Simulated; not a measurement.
**SrY2S4: a single-point run**

The task is a single point on SrY2S4 that gives the gradients at the nuclei.

Computed with an electronic-structure code (DFT, PBE, plane-wave PAW, default files, scalar-relativistic, frozen cores, unless a step's input says otherwise).

## (1) The starting structure

The structure is tetragonal, space group I-42d (No. 122). The conventional cell has a = 8.548 Å, b = 8.548 Å, c = 8.526 Å, α = 90.00°, β = 90.00°, γ = 90.00°. Around Sr (site symmetry -4) lie 8 S at 2.91 to 3.13 Å. Around Y (site symmetry 2) lie 8 S at 2.75 to 3.16 Å. Around S (site symmetry 1) lie 4 Y at 2.75 to 3.16 Å and 2 Sr at 2.91 to 3.13 Å.

Coordinates:

```xyz
14
Lattice="-4.2740 4.2740 4.2631 4.2740 -4.2740 4.2631 4.2740 4.2740 -4.2631" Properties=species:S:1:pos:R:3 pbc="T T T"
Sr    4.2740    0.0000    2.1315
Sr    0.0000    0.0000    4.2631
Y     1.0274    2.1370    1.0658
Y    -2.1370    3.2467    3.1973
Y    -1.0274    6.4110    1.0658
Y     2.1370    5.3014    3.1973
S     0.6201    1.4833    6.9535
S     1.4833    4.8942    0.5589
S     2.7907    4.8942   -2.6904
S     3.6539    2.7907    2.6904
S     2.7907   -0.6201    4.8220
S     3.6539    1.4833   -0.5589
S     0.6201    2.7907    3.7041
S     1.4833   -0.6201    1.5726
```

## (2) The run

Input file input.yaml:

```yaml
crystal:
  lattice:
    - [-4.274029, 4.274029, 4.263064]
    - [4.274029, -4.274029, 4.263064]
    - [4.274029, 4.274029, -4.263064]
  atoms:
    - { symbol: Sr, position: [0.25, 0.75, 0.5] }
    - { symbol: Sr, position: [0.5, 0.5, 0.0] }
    - { symbol: "Y", position: [0.375, 0.245187, 0.370187] }
    - { symbol: "Y", position: [0.754813, 0.125, 0.129813] }
    - { symbol: "Y", position: [0.875, 0.004813, 0.629813] }
    - { symbol: "Y", position: [0.995187, 0.625, 0.870187] }
    - { symbol: S, position: [0.989084, 0.888102, 0.246079] }
    - { symbol: S, position: [0.638102, 0.239084, 0.746079] }
    - { symbol: S, position: [0.256995, 0.010916, 0.899018] }
    - { symbol: S, position: [0.642023, 0.743005, 0.753921] }
    - { symbol: S, position: [0.493005, 0.892023, 0.253921] }
    - { symbol: S, position: [0.107977, 0.361898, 0.600982] }
    - { symbol: S, position: [0.760916, 0.506995, 0.399018] }
    - { symbol: S, position: [0.111898, 0.357977, 0.100982] }
kpoints:
  mp_grid: { grid: [1, 1, 1] }
scf:
  occupations: { method: fermi_dirac, width: 0.02 }
  max_iter: 75
hamiltonian:
  xc: pbe
  pseudopotentials: { kind: paw, frozen_core: stored }
output:
  forces: true
  stress: true
  populations: true
  efg: { quadrupole_moments_barn: { Sr: 0.305, S: -0.0694 } }
```

Run with:

```sh
$ dft run input.yaml --threads 1 --pin off --max-ram 3072MiB --backend cpu --events-out ev --progress --plain --runs-dir out
```

What happens when this is run?

The program finished normally, with warnings (gradients without spin orbit). Convergence says nothing about whether the input makes sense.

Look at the input: kpoints.mp_grid.grid is [1, 1, 1]. One k-point can't sample the Brillouin zone of so small a cell.

Run again and compare: set kpoints.mp_grid.grid to [5, 5, 5].

Time and hardware: of two timed runs behind this (inputs of 14 atoms), the shorter took 2 s of wall time and the longer 32 s, on one thread of Intel Xeon Platinum 8488C (Sapphire Rapids). The hosts were shared with other jobs. The program was a development build.
